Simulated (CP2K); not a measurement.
ScAl:

```xyz
2
Lattice="3.3703 0.0000 0.0000 0.0000 3.3703 0.0000 0.0000 0.0000 3.3703" Properties=species:S:1:pos:R:3 pbc="T T T"
Sc    1.6852    1.6852    1.6852
Al    0.0000    0.0000    0.0000
```

The cell comes from a database or a generator and needn't be the stable form of this composition.

| Property | Result |
| --- | --- |
| Program | CP2K 2026.2 |
| Task | single point |
| Functional | PBE |
| Potentials or basis | POTENTIAL_UZH Sc GTH-PBE-q11, Al GTH-PBE-q3; TZVP-MOLOPT-PBE-GTH basis |
| Density cutoff | 6123 eV |
| k mesh | 8 × 8 × 8 |
| Occupations | fermi-dirac, width 0.05 eV |
| Spin | no spin polarisation |

On this cell: pressure 0.4 GPa; largest force zero by symmetry; band gap on the k mesh none (metal or under the smearing width).

The same run follows on a disturbed copy (atoms moved at random, drawn with an rms of 0.05 Å):

```
Sc Al
1.0
     3.37035    0.00000    0.00000
     0.00000    3.37035    0.00000
     0.00000    0.00000    3.37035
Sc Al
1 1
Direct
  0.51060 0.50626 0.49755
  0.02527 0.99959 0.98962
```

Problem. What does the disturbed cell give?

Solution. The energy (extrapolated to zero smearing) moves by +4.6 meV/atom; pressure 0.5 GPa; largest force 0.299 eV/Å; band gap on the k mesh none (metal or under the smearing width).

Forces on the atoms (eV/Å):
```
Sc   0.244 -0.117 -0.129
Al  -0.244  0.111  0.132
```

Stress tensor (GPa, compression positive):
```
 0.52 -0.06 -0.07
-0.06  0.55  0.03
-0.07  0.03  0.54
```

Caveats: the basis of atomic orbitals isn't converged, which shifts pressures, moduli and gaps.

Cost: of two timed runs behind this (PBE single point; inputs of 2 atoms), the shorter needed 53 s of wall time and the longer 79 s, on one thread of Arm Neoverse V1. Launch command: `OMP_NUM_THREADS=1 cp2k.psmp -i scal_scf.inp -o scal_scf.out`. The hosts were shared with other jobs, which can slow a run.
